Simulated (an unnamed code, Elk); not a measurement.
Changing the Hamiltonian for LiH

```yaml
crystal:
  lattice:
    - [0.00000, 2.03250, 2.03250]
    - [2.03250, 0.00000, 2.03250]
    - [2.03250, 2.03250, 0.00000]
  atoms:
    - { symbol: Li, position: [0.00000, 0.00000, 0.00000] }
    - { symbol: H, position: [0.50000, 0.50000, 0.50000] }
```

Atoms are numbered in the order listed.

The cell is COD entry 1010896, as deposited and not checked against the literature; nothing was relaxed. It differs from other determinations.

Method: DFT, PBE, all-electron APW+lo, Dirac cores, scalar-relativistic bands in Elk 11.2.3 with local patches.

Sampling and basis: a Γ-centred 10×10×10 k mesh, Fermi–Dirac smearing of 0.0136 eV, R·Kmax = 8 on the mean sphere radius, lmax = 10, no spin polarisation; the unnamed code's LAPW agrees with Elk's plain run of this crystal within 0.15 eV in the gap (where the two part, Elk's levels and gaps are left out).

Sphere radii are held at Li 1.80, H 1.40 bohr in all runs.

Problem. One run gave gap on the k mesh (eV) = 3.01, sphere charge Li1 (e) = 2.153, sphere charge H2 (e) = 0.784. Which was it?
A. functional LDA
B. TB-mBJ exchange potential
C. functional revPBE
D. base (PBE)

Solution. D. All runs:
| run | gap on the k mesh (eV) | sphere charge Li1 (e) | sphere charge H2 (e) |
| --- | --- | --- | --- |
| base (PBE) | 3.01 | 2.153 | 0.784 |
| TB-mBJ exchange potential | 5.03 | 2.115 | 0.901 |
| functional revPBE | 3.15 | 2.149 | 0.793 |
| functional LDA | 2.65 | 2.161 | 0.757 |

TB-mBJ is a potential without an energy functional, made for band gaps.

Wall-clock times with 2 atoms in the input: unnamed code, 3.8 s, on one thread (processor not recorded). The unnamed code was a development build.
